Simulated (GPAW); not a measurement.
PtS2:

```
Pt S
1.0
     3.54320    0.00000    0.00000
    -1.77160    3.06850    0.00000
     0.00000    0.00000    5.03880
Pt S
1 2
Direct
  0.00000 0.00000 0.00000
  0.66667 0.33333 0.77300
  0.33333 0.66667 0.22700
```

```yaml
Program: GPAW 26.7.0
Task: relaxation of cell and atoms
Functional: PBEsol
Potentials_or_basis: PAW data sets generated in the run's folder for this functional
Cutoff: 600 eV
Basis: pw
k_mesh: 9 × 9 × 5
Occupations: fermi-dirac, width 0.05 eV
Spin: no spin polarisation
```

At the start: pressure 6.4 GPa; volume 18.26 Å³/atom.

Where does the relaxation end?

Over 16 steps the energy falls by 25.1 meV/atom and the volume is 17.43 Å³/atom (-4.5 %); space group P-3m1 (No. 164, to 0.05 Å).

Step by step:
```tsv
step	energy change (eV)	largest force (eV/Å)	pressure (GPa)	volume (Å³)
1	0.0000	0.9690	6.37	54.78
2	-0.0399	0.6221	3.49	55.35
3	-0.0646	0.1229	-0.45	56.17
4	-0.0653	0.0794	-0.69	56.17
5	-0.0669	0.0001	-0.91	56.03
6	-0.0679	0.0314	-0.71	55.76
7	-0.0683	0.0152	-0.28	55.50
8	-0.0684	0.0067	-0.06	55.41
9	-0.0685	0.0246	0.09	55.34
10	-0.0687	0.0556	0.33	55.18
11	-0.0693	0.0998	0.67	54.79
12	-0.0707	0.1560	1.13	53.94
13	-0.0722	0.1804	1.38	52.80
14	-0.0738	0.1291	0.97	52.26
15	-0.0751	0.0198	0.07	52.31
16	-0.0752	0.0008	0.00	52.30
```

Final structure:
```xyz
3
Lattice="3.5724 0.0000 0.0000 -1.7862 3.0938 0.0000 0.0000 0.0000 4.7322" Properties=species:S:1:pos:R:3 pbc="T T T"
Pt    0.0000    0.0000    0.0000
S     1.7862    1.0313    3.5341
S     0.0000    2.0625    1.1981
```

Caveat: the real-space grid changes only in steps as the cell moves.

Timing: the PBEsol cell relaxation behind this (3 atoms in its input) took 13 min (wall time) on one thread of Arm Neoverse V1. The host was shared with other jobs, which can slow a run.
